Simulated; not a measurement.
Property card for YRh

Method: DFT r2SCAN, scalar-relativistic, plane waves, PAW.

Settings: cutoff 500 eV, Γ-centred mesh 12×12×12 on the computed 2-atom cell, Gaussian smearing of 0.10 eV; no spin polarisation.

The structure is relaxed at this level of theory with its symmetry kept. Whether it is the stable form of this composition wasn't checked.

```
Y Rh
1.0
     3.41661    0.00000    0.00000
     0.00000    3.41661    0.00000
     0.00000    0.00000    3.41661
Y Rh
1 1
Direct
  0.50000 0.50000 0.50000
  0.00000 0.00000 0.00000
```

```json
{
  "Space group": "Pm-3m (No. 221)",
  "Volume per atom": "19.94 Å³",
  "Generalised Kohn–Sham band gap": "none (metal)",
  "Density of states at the Fermi level": "0.78 states/eV per cell",
  "Löwdin character within 0.5 eV of the Fermi level": "Rh 4d 44 %, Y 4d 36 %, Rh 5s 10 %, unprojected 4 %",
  "Bulk modulus": "117 GPa",
  "Its pressure derivative": "4.2",
  "Bader charges (e)": "Y (1 in the cell) 1.61, Rh (1 in the cell) -1.61"
}
```

Wall times with 2 atoms in the input, where recorded: r2SCAN single point (5 runs), 7.9 to 29 s each on one thread (processor not recorded); r2SCAN cell relaxation, 33 s on one thread of Arm Neoverse V2. This isn't a like-for-like benchmark. Some hosts were shared, so the times are rough. The program was a development build.
